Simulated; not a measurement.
# Ga vacancy in GaP

Computed with an electronic-structure code, DFT PBE, scalar-relativistic, plane waves, PAW. (420 eV cutoff, 2×2×2 k-mesh, shifted by half a step, Gaussian smearing of 0.01 eV, collinear spin)

Host crystal, relaxed:

```
Ga P
1.0
     3.88110    0.00000    0.00000
    -1.94055    3.36113    0.00000
     0.00000    0.00000    6.39383
Ga P
2 2
Direct
  0.66667 0.33333 0.49995
  0.33333 0.66667 0.99995
  0.66667 0.33333 0.87405
  0.33333 0.66667 0.37405
```

Supercell of 48 atoms, rows in host cell vectors: 2 0 -1; -2 -2 -1; 0 2 -1. Atoms relax at the host's cell, keeping the symmetry that the supercell leaves at the site. The cell is small, so energies carry finite-size errors of tenths of an eV. The host's Kohn–Sham gap is 1.29 eV. Atoms are taken from and returned to the elements' standard states. Charged cells are corrected for image charges with the computed static dielectric tensor (mean 12.4) and aligned with the host's potential at far atoms (alignment terms reach 0.52 eV). No band-filling term is added, and the Fermi level counts from the host's valence band top.

Starting moments were lost in some runs.

Defect: Ga vacancy set at (0.667, 0.333, 0.500) of the host cell. Before relaxation its nearest neighbours are 3 P at 2.38 Å, 1 P at 2.39 Å.

```json
{"charge": "0", "E_f at the valence band top (eV)": "4.29", "over the neutral state (eV)": "0.00", "moment (μB)": "1.00", "largest move (Å)": "0.17", "atoms near the site": "3 P at 2.21 Å, 1 P at 2.24 Å"}
{"charge": "-1", "E_f at the valence band top (eV)": "4.40", "over the neutral state (eV)": "0.11", "moment (μB)": "1.99", "largest move (Å)": "0.16", "atoms near the site": "4 P at 2.23 Å"}
{"charge": "-2", "E_f at the valence band top (eV)": "4.84", "over the neutral state (eV)": "0.54", "moment (μB)": "0.00", "largest move (Å)": "0.20", "atoms near the site": "1 P at 2.19 Å, 3 P at 2.20 Å"}
```

Among the charges computed the stable one is 0 at the valence band top, changing to -1 at 0.11 eV, changing to -2 at 0.43 eV. In charge 0, -2 the cell has partly filled bands: a level of the defect may be part filled, the carrier may sit in the host's bands, or levels may cross between the k points, so transitions that involve it are doubtful.

Timing: 6 of the runs behind this (inputs of 4 to 48 atoms) took 5.6 s to 3 min of wall time each (median 49 s), on 1 to 4 threads of Arm Neoverse V2 or virtual AMD Turin (Zen 5), where recorded. Among them: PBE single point (48 atoms), 19 s on 4 threads; PBE relaxation (3 runs, 47 atoms), 71 s to 3 min each on 4 threads. Launch command of the longest: `dft run input.yaml --threads 4 --pin off --max-ram 10240MiB --backend cpu --events-out ev --progress --plain --runs-dir out`. Each time covers all that its run computed. Some machines were shared with other jobs. The program was a development build.
